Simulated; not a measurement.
This script for a projected density of states of BN, space group P6_3mc with the program's Python interface holds a mistake.

`POSCAR`
```text
BN
1.0
   2.53600000    0.00000000    0.00000000
  -1.26800000    2.19624042    0.00000000
   0.00000000    0.00000000    4.19900000
B N
2 2
Direct
   0.66666667    0.33333333    0.00000000
   0.33333333    0.66666667    0.50000000
   0.66666667    0.33333333    0.37500000
   0.33333333    0.66666667    0.87500000
```

The script, `pdos.py`:
```python
'''Projected density of states of BN.'''

import dft as az
from ase.io import read
import matplotlib.pyplot as plt
import numpy as np

atoms = read('POSCAR', format='vasp')
system = az.Crystal.from_ase(atoms)

setup = (
    system.calculation()
    .functional(az.Functional.PBESOL, dispersion='d4')
    .basis(450)
    .kpoints(1, 1, 1)
    .occupations('Fermi-Dirac')
    .scf(max_iterations=90)
    .density_of_states(projected=True, method='smearing', broadening_width=0.15, energy_step=0.1)
)
planned = setup.session().plan(threads=1)
facts = planned.describe()
print('plan:', facts['n_bands'], 'bands,', len(facts['kpoints_frac']), 'k-points, plane waves', facts['n_pw_range'], 'grid', facts['fft_dense'])
res = planned.execute()
rep = res.report

dos = res.density_of_states()
energy = np.asarray(dos.energies_ev) - dos.fermi_ev
curves = {}
for site in res.projected_density_of_states().sites:
    for shell in site.shells:
        weight = sum(np.sum(curve.g_bin_mean_per_ev, axis=0) for curve in shell.curves)
        name = f'{site.species} {shell.label}'
        curves[name] = curves.get(name, 0) + weight

window = (energy > -6) & (energy < 4)
fig, ax = plt.subplots(figsize=(5.5, 3.5))
for name, g in curves.items():
    if g[window].max() > 0.05:
        ax.plot(energy[window], g[window], label=name, lw=1)
        print(f'{name:8s} peak {g[window].max():7.3f} states/eV at {energy[window][g[window].argmax()]:6.2f} eV')
ax.set(xlabel='E - E_F (eV)', ylabel='states/eV')
ax.legend(fontsize=7)
fig.tight_layout()
fig.savefig('pdos.png', dpi=100)
```

```console
$ python pdos.py
plan: 12 bands, 1 k-points, plane waves [537, 537] grid [18, 18, 30]
B 2S     peak   0.222 states/eV at   3.65 eV
B 2P     peak  12.361 states/eV at   3.35 eV
N 2S     peak   0.299 states/eV at   3.65 eV
N 2P     peak  12.448 states/eV at  -3.35 eV
```

No error stopped it. What is wrong with the input all the same?

The fault: a single k-point is too coarse for this small cell. The change:

```diff
--- before
+++ after
@@ -14,5 +14,6 @@
     .basis(450)
-    .kpoints(1, 1, 1)
+    .kpoints(8, 8, 4, center='gamma')
     .occupations('Fermi-Dirac')
     .scf(max_iterations=90)
+    .scf(extra_bands=14)
     .density_of_states(projected=True, method='smearing', broadening_width=0.15, energy_step=0.1)
```

With that change:

```console
$ python pdos.py
plan: 22 bands, 30 k-points, plane waves [492, 537] grid [18, 18, 30]
B 2S     peak   0.093 states/eV at   4.00 eV
B 2P     peak   0.631 states/eV at  -5.70 eV
N 2S     peak   0.182 states/eV at   4.00 eV
N 2P     peak   1.746 states/eV at  -5.10 eV
```

Notes:
- Semilocal gaps usually lie well under measured ones.
- Of the deposited cell: the entry's cell lengths or inner coordinates differ somewhat from later room-temperature determinations.
- Peaks are the largest values inside the energy window taken; deeper bands lie outside it.
- The crystal has a gap of about 5.32 eV on the mesh; any density of states at or just above the Fermi level is the tail of the broadening.
- The starting cell is as deposited in a crystallographic database; the results hold for this polymorph, which needn't be the stable one.
- Curves are summed over the cell's atoms. Only shells that the potentials hold have channels, so projections don't add up to the total, least of all where a shell is missing (p of most metals); heights and places of peaks move with the mesh.
- The density of states is complete only as far up as bands were computed.
- Hardware and time: 4.8 s on 1 thread of Arm Neoverse V1 (shared host), peak memory 0.41 GiB.

(Lines on the test bed's own set-up are left out of the output.)
